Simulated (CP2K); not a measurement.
# TiO (P-62m) in CP2K: a series of runs

Runs on TiO. Level: RPBE. Tasks: single point.

All numbers are computed with CP2K 2026.2; they aren't measurements. Logs are shortened: lines on timing, memory, paths and dates and some standing lists are left out, and cuts for length are marked.

## (1) The crystal as given

It takes space group P-62m (No. 189, hexagonal). The conventional cell has a = 4.989 Å, b = 4.989 Å, c = 2.873 Å, α = 90.00°, β = 90.00°, γ = 120.00°. Around Ti (site symmetry -62m) lie 3 O at 1.97 Å. Ti (site symmetry -6) is surrounded by 6 O at 2.10 Å. O (site symmetry m2m) has 5 Ti at 1.97 to 2.10 Å as nearest neighbours.

The cell comes from a database or a generator and needn't be the stable form of this composition.

## (2) Single point, RPBE

File tio_scf.inp:

```
&GLOBAL
  PROJECT tio_scf
  RUN_TYPE ENERGY_FORCE
  PRINT_LEVEL LOW
&END GLOBAL
&FORCE_EVAL
  METHOD QS
  STRESS_TENSOR ANALYTICAL
  &DFT
    BASIS_SET_FILE_NAME BASIS_MOLOPT_UZH
    POTENTIAL_FILE_NAME POTENTIAL_UZH
    &MGRID
      CUTOFF 600
      REL_CUTOFF 60
      NGRIDS 5
    &END MGRID
    &QS
      METHOD GPW
      EPS_DEFAULT 1.0E-10
    &END QS
    &KPOINTS
      SCHEME MONKHORST-PACK 6 6 9
      GAMMA_CENTERED T
      SYMMETRY T
      SYMMETRY_BACKEND SPGLIB
    &END KPOINTS
    &SCF
      SCF_GUESS ATOMIC
      EPS_SCF 1.0E-6
      MAX_SCF 100
      ADDED_MOS 27
      CHOLESKY OFF
      EPS_EIGVAL 1.0E-7
      &DIAGONALIZATION ON
        ALGORITHM STANDARD
      &END DIAGONALIZATION
      &MIXING ON
        METHOD BROYDEN_MIXING
        ALPHA 0.4
        BETA 1.5
        NBUFFER 8
      &END MIXING
      &SMEAR ON
        METHOD GAUSSIAN
        SIGMA [eV] 0.1
      &END SMEAR
    &END SCF
    &XC
      &XC_FUNCTIONAL
        &GGA_X_RPBE
        &END GGA_X_RPBE
        &GGA_C_PBE
        &END GGA_C_PBE
      &END XC_FUNCTIONAL
    &END XC
    &PRINT
      &KPOINTS ON
      &END KPOINTS
      &MULLIKEN ON
      &END MULLIKEN
      &MO ON
        ENERGIES T
        OCCUPATION_NUMBERS T
        &EACH
          QS_SCF 0
        &END EACH
        ADD_LAST NUMERIC
      &END MO
    &END PRINT
  &END DFT
  &SUBSYS
    &CELL
      A 4.9890877720 0.0000000000 0.0000000000
      B -2.4945438860 4.3206767523 0.0000000000
      C 0.0000000000 0.0000000000 2.8733134400
      PERIODIC XYZ
    &END CELL
    &COORD
      SCALED
      Ti  0.0000000000 0.0000000000 0.0000000000
      Ti  0.3333333333 0.6666666667 0.5000000000
      Ti  0.6666666667 0.3333333333 0.5000000000
      O   0.0000000000 0.3944407600 0.0000000000
      O   0.3944407600 0.0000000000 0.0000000000
      O   0.6055592400 0.6055592400 0.0000000000
    &END COORD
    &KIND Ti
      BASIS_SET TZVP-MOLOPT-PBE-GTH-q12
      POTENTIAL GTH-PBE-q12
    &END KIND
    &KIND O
      BASIS_SET TZVP-MOLOPT-PBE-GTH-q6
      POTENTIAL GTH-PBE-q6
    &END KIND
    &PRINT
      &ATOMIC_COORDINATES ON
      &END ATOMIC_COORDINATES
      &CELL ON
      &END CELL
      &SYMMETRY ON
      &END SYMMETRY
    &END PRINT
  &END SUBSYS
  &PRINT
    &FORCES ON
    &END FORCES
    &STRESS_TENSOR ON
    &END STRESS_TENSOR
  &END PRINT
&END FORCE_EVAL
```

Potentials or basis: POTENTIAL_UZH Ti GTH-PBE-q12, O GTH-PBE-q6; TZVP-MOLOPT-PBE-GTH basis.

Launch:

```console
$ OMP_NUM_THREADS=1 cp2k.psmp -i tio_scf.inp -o tio_scf.out
```

tio_scf.out:

```text

 CP2K| version string:                                       CP2K version 2026.2
 CP2K| Input file name                                               tio_scf.inp

 GLOBAL| Force Environment number                                              1
 GLOBAL| Basis set file name                                    BASIS_MOLOPT_UZH
 GLOBAL| Potential file name                                       POTENTIAL_UZH
 GLOBAL| MM Potential file name                                     MM_POTENTIAL
 GLOBAL| Coordinate file name                                      __STD_INPUT__
 GLOBAL| Method name                                                        CP2K
 GLOBAL| Project name                                                    tio_scf
 GLOBAL| Run type                                                   ENERGY_FORCE
 GLOBAL| FFT library                                                       FFTW3
[... 6 lines left out ...]
 GLOBAL| Total number of message passing processes                             1
 GLOBAL| Number of threads for this process                                    1
 GLOBAL| CPU model name                                                  UNKNOWN

 CELL| Volume [angstrom^3]:                                            61.937821
 CELL| Vector a [angstrom]:       4.989     0.000     0.000   |a| =     4.989088
 CELL| Vector b [angstrom]:      -2.495     4.321     0.000   |b| =     4.989088
 CELL| Vector c [angstrom]:       0.000     0.000     2.873   |c| =     2.873313
 CELL| Angle (b,c), alpha [degree]:                                    90.000000
 CELL| Angle (a,c), beta  [degree]:                                    90.000000
 CELL| Angle (a,b), gamma [degree]:                                   120.000000
 CELL| Numerically orthorhombic:                                              NO
 CELL| Periodicity                                                           XYZ

 CELL_REF| Volume [angstrom^3]:                                        61.937821
 CELL_REF| Vector a [angstrom     4.989     0.000     0.000   |a| =     4.989088
 CELL_REF| Vector b [angstrom    -2.495     4.321     0.000   |b| =     4.989088
 CELL_REF| Vector c [angstrom     0.000     0.000     2.873   |c| =     2.873313
 CELL_REF| Angle (b,c), alpha [degree]:                                90.000000
 CELL_REF| Angle (a,c), beta  [degree]:                                90.000000
 CELL_REF| Angle (a,b), gamma [degree]:                               120.000000
 CELL_REF| Numerically orthorhombic:                                          NO
 CELL_REF| Periodicity                                                       XYZ
[... 10 lines left out ...]

  Total number of            - Atomic kinds:                                   2
                             - Atoms:                                          6
                             - Shell sets:                                     6
                             - Shells:                                        54
                             - Primitive Cartesian functions:                 33
                             - Cartesian basis functions:                    177
                             - Spherical basis functions:                    156

  Maximum angular momentum of- Orbital basis functions:                        3
                             - Local part of the GTH pseudopotential:          2
[... 118 lines left out ...]
    15 Broy./Diag. 0.40E+00    8.6     0.00000104      -222.7666515932  5.21E-05
    16 Broy./Diag. 0.40E+00    8.6     0.00000040      -222.7666607926 -9.20E-06

  *** SCF run converged in    16 steps ***

  Electronic density on regular grids:        -53.9999999942        0.0000000058
  Core density on regular grids:               53.9999999982       -0.0000000018
  Total charge density on r-space grids:        0.0000000040
  Total charge density g-space grids:           0.0000000040

  Overlap energy of the core charge distribution:               0.00000000000001
  Self energy of the core charge distribution:               -444.50329764007944
  Core Hamiltonian energy:                                    117.65481782984824
  Hartree energy:                                             137.00808273362375
  Exchange-correlation energy:                                -32.92615851333913
  Smearing free energy correction:                             -0.00010520262945
  Fermi energy:                                                 0.49946338995562

  Total energy:                                              -222.76666079259110
  Total energy (extrapolated to sigma->0):                   -222.76660819127636

 MO| EIGENVALUES AND OCCUPATION NUMBERS FOR K POINT 1
 MO|
 MO|  Index      Eigenvalue [a.u.]        Eigenvalue [eV]             Occupation
 MO|      1              -1.642655             -44.698929               2.000000
 MO|      2              -1.642655             -44.698928               2.000000
 MO|      3              -1.624932             -44.216640               2.000000
 MO|      4              -0.787372             -21.425489               2.000000
 MO|      5              -0.787372             -21.425489               2.000000
 MO|      6              -0.777293             -21.151220               2.000000
[... 837 lines left out ...]
 MO|     53               1.196068              32.546677               0.000000
 MO|     54               1.244115              33.854085               0.000000
 MO| Sum:                                                              54.011955
 MO| E(Fermi):            0.499463 a.u.         13.591090 eV
 MO| Band gap:            0.052959 a.u.          1.441083 eV

 [... the levels of further k-points ...]

 !-----------------------------------------------------------------------------!
                     Mulliken Population Analysis

 #  Atom  Element  Kind  Atomic population                           Net charge
       1     Ti       1         11.142870                              0.857130
       2     Ti       1         11.124888                              0.875112
       3     Ti       1         11.124882                              0.875118
       4     O        2          6.869120                             -0.869120
       5     O        2          6.869119                             -0.869119
       6     O        2          6.869120                             -0.869120
 # Total charge                             54.000000                  0.000000

 !-----------------------------------------------------------------------------!

 ENERGY| Total FORCE_EVAL ( QS ) energy [hartree]           -222.766664026374997

 FORCES| Atomic forces [hartree/bohr]
 FORCES|   Atom     x               y               z               |f|
 FORCES|      1 -9.68354884E-06 -1.67738706E-05 -9.07246924E-15   1.93683725E-05
 FORCES|      2 -8.36121905E-08 -1.13466577E-07  5.09918709E-14   1.40945601E-07
 FORCES|      3 -7.19247552E-08 -1.32226984E-07  5.04905075E-14   1.50522907E-07
 FORCES|      4 -3.09811820E-04  5.37143754E-04  3.21442500E-15   6.20086104E-04
 FORCES|      5  6.20082518E-04  2.64146767E-07 -1.29851080E-15   6.20082574E-04
 FORCES|      6 -3.06184433E-04 -5.30352480E-04 -2.63846811E-15   6.12390937E-04
 FORCES| Sum    -5.75282149E-06 -9.96414319E-06  9.16873553E-14
 FORCES| Total atomic force                                       1.15056119E-05

 STRESS| Analytical stress tensor [bar]
 STRESS|                        x                   y                   z
 STRESS|      x        8.37432473217E+04  -1.13935638266E+01  -1.69218681481E-09
 STRESS|      y       -1.13935638266E+01   8.37300684149E+04  -9.26124089450E-10
 STRESS|      z       -1.69218681481E-09  -9.26124089450E-10   7.90492371429E+04
 STRESS| 1/3 Trace                                             8.21741842932E+04
 STRESS| Determinant                                           5.54279630482E+14

 STRESS| Eigenvectors and eigenvalues of the analytical stress tensor [bar]
 STRESS|                        1                   2                   3
 STRESS| Eigenvalues   7.90492371429E+04   8.37234960222E+04   8.37498197144E+04
 STRESS|      x           0.000000000000      0.499675839375      0.866212477135
 STRESS|      y           0.000000000000      0.866212477135     -0.499675839375
 STRESS|      z           1.000000000000     -0.000000000000     -0.000000000000
```

Run time: 2.7 min. Hardware: 1 thread of Arm Neoverse V1, shared host; peak memory 0.73 GiB.

Results:

| Item | Value |
| --- | --- |
| Free energy | -6061.7892 eV |
| Pressure | 8.2 GPa |
| Largest force | 0.032 eV/Å |
| Band gap on the k mesh | none (metal or under the smearing width) |
| Mulliken charges | Ti +0.86, +0.88; O -0.87 e |

Forces in eV/Å, atoms in the order of the input:
```
Ti   0.000 -0.001  0.000
Ti   0.000  0.000  0.000
Ti   0.000  0.000  0.000
O   -0.016  0.028  0.000
O    0.032  0.000  0.000
O   -0.016 -0.027  0.000
```

Caveat: Mulliken charges move with the basis; the potentials were made for another functional, which shifts forces and pressure; the basis of atomic orbitals isn't converged, which shifts pressures, moduli and gaps; semilocal functionals often make such compounds metallic where correlation or magnetic order opens a gap, which also shifts bond lengths.

## (3) Single point, RPBE

Changes to tio_scf.inp since step 2:

```diff
@@ -14,3 +14,3 @@
       REL_CUTOFF 60
-      NGRIDS 5
+      NGRIDS 4
     &END MGRID
@@ -44,3 +44,3 @@
         METHOD GAUSSIAN
-        SIGMA [eV] 0.1
+        SIGMA [eV] 0.05
       &END SMEAR
@@ -78,9 +78,8 @@
     &COORD
-      SCALED
       Ti  0.0000000000 0.0000000000 0.0000000000
-      Ti  0.3333333333 0.6666666667 0.5000000000
-      Ti  0.6666666667 0.3333333333 0.5000000000
-      O   0.0000000000 0.3944407600 0.0000000000
-      O   0.3944407600 0.0000000000 0.0000000000
-      O   0.6055592400 0.6055592400 0.0000000000
+      Ti  -0.0000000002 2.8804511683 1.4366567200
+      Ti  2.4945438862 1.4402255840 1.4366567200
+      O   -0.9839497862 1.7042510219 0.0000000000
+      O   1.9678995725 0.0000000000 0.0000000000
+      O   1.5105940998 2.6164257304 0.0000000000
     &END COORD
@@ -99,4 +98,2 @@
       &END CELL
-      &SYMMETRY ON
-      &END SYMMETRY
     &END PRINT
```

Potentials or basis: POTENTIAL_UZH Ti GTH-PBE-q12, O GTH-PBE-q6; TZVP-MOLOPT-PBE-GTH basis.

Launch:

```console
$ OMP_NUM_THREADS=1 cp2k.psmp -i tio_scf.inp -o tio_scf.out
```

It took 2.9 min on 1 thread of Arm Neoverse V1, shared host; peak memory 0.73 GiB.

It converged, with:

| Property | Result |
| --- | --- |
| Free energy | -6061.7880 eV |
| Pressure | 8.2 GPa |
| Largest force | 0.032 eV/Å |
| Band gap on the k mesh | none (metal or under the smearing width) |
| Mulliken charges | Ti +0.86, +0.88; O -0.87 e |

Forces on the atoms (eV/Å):
```
Ti   0.000 -0.001  0.000
Ti   0.000  0.000  0.000
Ti   0.000  0.000  0.000
O   -0.016  0.028  0.000
O    0.032  0.000  0.000
O   -0.016 -0.028  0.000
```

Stress tensor (GPa, compression positive):
```
8.36 0.00 0.00
0.00 8.36 0.00
0.00 0.00 7.91
```

Levels at points of the mesh, in eV from the Fermi level:
| k point | band 25 | band 26 | band 27 | band 28 | band 29 | band 30 |
| --- | --- | --- | --- | --- | --- | --- |
| (0.00, 0.00, 0.00) | -3.42 | -0.84 | -0.81 | -0.81 | 0.36 | 0.36 |
| (0.00, 0.50, 0.00) | -2.51 | -2.05 | -1.75 | 0.36 | 0.96 | 1.10 |

Caveat: Mulliken charges move with the basis; the potentials were made for another functional, which shifts forces and pressure; the basis of atomic orbitals isn't converged, which shifts pressures, moduli and gaps; semilocal functionals often make such compounds metallic where correlation or magnetic order opens a gap, which also shifts bond lengths.
